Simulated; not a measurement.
**Li2PdO2: further runs on the relaxed cell**

One table from this session's results is given with a row withheld; the runs are named, their logs left out.

Program: an electronic-structure code. Level of theory: DFT r2SCAN, scalar-relativistic, plane waves, PAW. These are calculated values, not measurements.

### The structure to begin with

Symmetry: Immm, No. 71, orthorhombic system. Conventional cell: a = 2.991 Å, b = 3.743 Å, c = 9.203 Å, α = 90.00°, β = 90.00°, γ = 90.00°. Around Li (site symmetry mm2) lie 4 O at 1.93 to 2.02 Å. Around Pd (site symmetry mmm) lie 4 O at 2.04 Å. O (site symmetry mm2) is surrounded by 4 Li at 1.93 to 2.02 Å and 2 Pd at 2.04 Å.

Coordinates:

```cif
data_structure
_symmetry_space_group_name_H-M 'Immm'
_symmetry_Int_Tables_number 71
_cell_length_a 2.9910
_cell_length_b 3.7432
_cell_length_c 9.2029
_cell_angle_alpha 90.000
_cell_angle_beta 90.000
_cell_angle_gamma 90.000
_cell_volume 103.04
loop_
_atom_site_label
_atom_site_type_symbol
_atom_site_symmetry_multiplicity
_atom_site_Wyckoff_symbol
_atom_site_fract_x
_atom_site_fract_y
_atom_site_fract_z
_atom_site_occupancy
Li1 Li 4 i 0.50000 0.50000 0.79902 1
Pd1 Pd 2 a 0.00000 0.00000 0.00000 1
O1 O 4 j 0.00000 0.50000 0.65089 1
```

It is the result of an earlier relaxation at this level (volume 10.30 Å³/atom; gap on the mesh: 1.67 eV).

Set-up of the first run:

input.yaml reads:

```yaml
crystal:
  lattice:
    - [-1.4804167918, 1.852717818, 4.5549643673]
    - [1.4804167918, -1.852717818, 4.5549643673]
    - [1.4804167918, 1.852717818, -4.5549643673]
  atoms:
    - { symbol: Li, position: [0.299015632, 0.299015632, 0.0] }
    - { symbol: Li, position: [0.700984368, 0.700984368, 0.0] }
    - { symbol: Pd, position: [0.0, 0.0, 0.0] }
    - { symbol: O, position: [0.1508913687, 0.6508913687, 0.5] }
    - { symbol: O, position: [0.8491086313, 0.3491086313, 0.5] }
basis:
  ecutwfc: 500
kpoints:
  mp_grid: { grid: [12, 12, 12] }
hamiltonian:
  xc: r2scan
scf:
  occupations: { method: gaussian, width: 0.02 }
output:
  forces: true
  stress: true
  eigenvalues: true
relax:
  adjacent_minimum: "off"
  f_tol: 0.01
  max_steps: 30
  cell: { stress_tol: 0.1, fix: [volume] }
```

Among the steps run: Point at V/V0 = 0.97; The cell scaled to 1.03 of its volume; The cell scaled to 0.94 of its volume; The cell scaled to 1.06 of its volume.

One table of the session follows, with a row left open; its other results are not shown here.

It belongs to the step «Equation of state». 

| volume (Å³/atom) | energy above the lowest point (meV/atom) | pressure (GPa) | gap on the mesh (eV) |
| --- | --- | --- | --- |
| 9.686 | 12.7 | 6.98 | 1.76 |
| 9.995 | ? | ? | ? |
| 10.304 | 0.0 | 0.01 | 1.67 |
| 10.613 | 2.7 | -2.70 | 1.62 |
| 10.922 | 10.2 | -4.96 | 1.57 |

**Question.** Estimate the row for volume (Å³/atom) = 9.995.

Worked estimate for «energy above the lowest point (meV/atom)». A straight line through the neighbours (9.686, 12.7) and (10.304, 0.0) gives 12.7 + (0.0 − 12.7) × (9.995 − 9.686) / (10.304 − 9.686) = 6.4; a parabola fitted to 3 rows on both sides gives 3.3.

**Answer.** energy above the lowest point (meV/atom): 3.0; pressure (GPa): 3.20; gap on the mesh (eV): 1.72. In «energy above the lowest point (meV/atom)» the line misses by +3.4 and the parabola by +0.3.

Wall times with 5 atoms in the input, where recorded: r2SCAN cell relaxation, 2.9 min; r2SCAN fixed-volume relaxation (4 runs), 3.3 to 3.8 min each. They ran on one thread (processor not recorded). The times give a sense of scale, and aren't a controlled comparison. The program was a development build.
